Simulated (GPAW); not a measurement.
Crystal: MgO2.

```xyz
3
Lattice="1.6048 0.9265 3.4940 -1.6048 0.9265 3.4940 0.0000 -1.8530 3.4940" Properties=species:S:1:pos:R:3 pbc="T T T"
Mg    0.0000    0.0000    0.0000
O     0.0000    0.0000    5.9874
O     0.0000    0.0000    4.4945
```

The cell comes from a database or a generator and needn't be the stable form of this composition.

```yaml
Program: GPAW 26.7.0
Task: relaxation of cell and atoms
Functional: PBEsol
Dispersion: D3(BJ)+ATM
Potentials_or_basis: PAW data sets generated in the run's folder for this functional
Cutoff: 800 eV
Basis: pw
k_mesh: 7 × 7 × 7
Occupations: fermi-dirac, width 0.05 eV
Spin: no spin polarisation
```

At the start: pressure -6.4 GPa; volume 10.39 Å³/atom.

How do energy, volume and symmetry change on relaxing?

Over 11 steps the energy falls by 10.0 meV/atom and the volume is 9.89 Å³/atom (-4.8 %); space group R-3m (No. 166, to 0.05 Å).

The path:
| step | energy change (eV) | largest force (eV/Å) | pressure (GPa) | volume (Å³) |
| --- | --- | --- | --- | --- |
| 1 | 0.0000 | 0.3240 | -6.42 | 31.17 |
| 2 | -0.0086 | 0.0507 | -5.42 | 30.98 |
| 3 | -0.0202 | 0.3562 | -2.79 | 30.44 |
| 4 | -0.0259 | 0.3285 | -1.15 | 30.05 |
| 5 | -0.0292 | 0.0681 | 0.20 | 29.69 |
| 6 | -0.0294 | 0.0068 | 0.08 | 29.69 |
| 7 | -0.0295 | 0.0430 | -0.04 | 29.70 |
| 8 | -0.0297 | 0.0668 | -0.14 | 29.71 |
| 9 | -0.0299 | 0.0570 | -0.15 | 29.69 |
| 10 | -0.0299 | 0.0222 | -0.07 | 29.67 |
| 11 | -0.0299 | 0.0027 | -0.01 | 29.66 |

Final structure:
```
Mg O
1.0
     1.57513    0.90940    3.45159
    -1.57513    0.90940    3.45159
     0.00000   -1.81880    3.45159
Mg O
1 2
Direct
  0.00000 0.00000 0.00000
  0.57077 0.57077 0.57077
  0.42923 0.42923 0.42923
```

Caveat: the real-space grid changes only in steps as the cell moves.

Timing: the GPAW run behind this (3 atoms in its input) took 6.2 min of wall time on one thread of Arm Neoverse V1. The host was shared, so the time is rough.
